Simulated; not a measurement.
## PbO2: the effect of functional

Crystal: PbO2.

```xyz
3
Lattice="0.0000 2.6655 2.6655 2.6655 0.0000 2.6655 2.6655 2.6655 0.0000" Properties=species:S:1:pos:R:3 pbc="T T T"
Pb    0.0000    0.0000    0.0000
O     3.9982    3.9982    3.9982
O     1.3327    1.3327    1.3327
```

The cell comes from a database or a generator and needn't be the stable form of this composition.

The cell isn't the ideal one: volume scaled by 0.96.

Alike in all runs:

| Quantity | Value |
| --- | --- |
| Program | unnamed code |
| Task | single point |
| Potentials or basis | all-electron LAPW, scalar-relativistic |
| Cutoff | 300 eV (chosen from the basis error) |
| Basis error allowed | 0.002 eV/atom |
| k mesh | 9 × 9 × 9 |
| Occupations | fermi-dirac, width 0.05 eV |
| Spin | no spin polarisation |

| functional | pressure (GPa) |
| --- | --- |
| LDA | -4.6 |
| PBEsol | ? |
| r2SCAN | -1.1 |

What does the run with functional PBEsol give?

Pressure 0.0 GPa.

Runs at the PBE level aren't shown here.

Wall-clock times with 3 atoms in the input: LDA single point, 7.2 s; PBEsol single point, 7.7 s; r2SCAN single point, 9.2 s. They ran on 2 threads of Intel Xeon Platinum 8259CL (Skylake/Cascade Lake). The times give a sense of scale, and aren't a controlled comparison. The hosts were shared, and the program was a development build.
